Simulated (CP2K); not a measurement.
# NaI under changes of volume

One of the cells (33.899 Å³/atom); the others are scaled copies at fixed shape and fractional positions:

```
CELL_PARAMETERS angstrom
4.57696 0.00000 0.00000
2.28848 3.96376 0.00000
2.28848 1.32125 3.73707
ATOMIC_POSITIONS crystal
I 0.50000 0.50000 0.50000
Na 0.00000 0.00000 0.00000
```

```yaml
Program: CP2K 2026.2
Functional: PBE
Potentials_or_basis: POTENTIAL_UZH I GTH-PBE-q7, Na GTH-PBE-q9; TZVP-MOLOPT-PBE-GTH basis
Density_cutoff: 18368 eV
k_mesh: 7 × 7 × 7
Occupations: fermi-dirac, width 0.05 eV
Spin: no spin polarisation
```

```csv
volume (Å³/atom),energy over the lowest point (meV/atom),pressure (GPa),gap on the mesh (eV)
31.865,?,?,?
32.543,11.73,1.5,3.74
33.221,6.76,1.1,3.69
33.899,3.03,0.7,3.63
34.577,0.82,0.4,3.58
35.255,0.00,0.0,3.53
35.933,0.40,-0.2,3.48
```

Task: What does the run at 31.865 Å³/atom give?

Result: Energy over the lowest point 19.13 meV/atom; pressure 2.0 GPa; gap on the mesh 3.80 eV.

Worked out: A Birch-Murnaghan fit of order 3 (a polynomial in V^(-2/3)) to the other rows has its minimum at 35.36 Å³/atom with B0 = V·E''(V) = 16.4 GPa (rough, since the energies scatter). It gives 18.19 meV/atom at 31.865 Å³/atom, against the run's 19.13, and -dE/dV = 1.7 GPa, against 2.0. A straight line through the other rows of the gap, of slope -2.64 eV per unit of ln V (its deformation potential), extrapolates to 3.80 eV, against the run's 3.80.

Energies are extrapolated to zero smearing.

Caveats: spin-orbit coupling is left out, which moves the levels of the heavy elements; the basis of atomic orbitals isn't converged, which shifts pressures, moduli and gaps.

Time and hardware: 7 timed runs behind this (PBE single point; inputs of 2 atoms) took 19 to 21 s of wall time each (median 21 s), on one thread of Arm Neoverse V2. Launch command: `OMP_NUM_THREADS=1 cp2k.psmp -i nai_eos.inp -o nai_eos.out`. The hosts were shared with other jobs, which can slow a run.
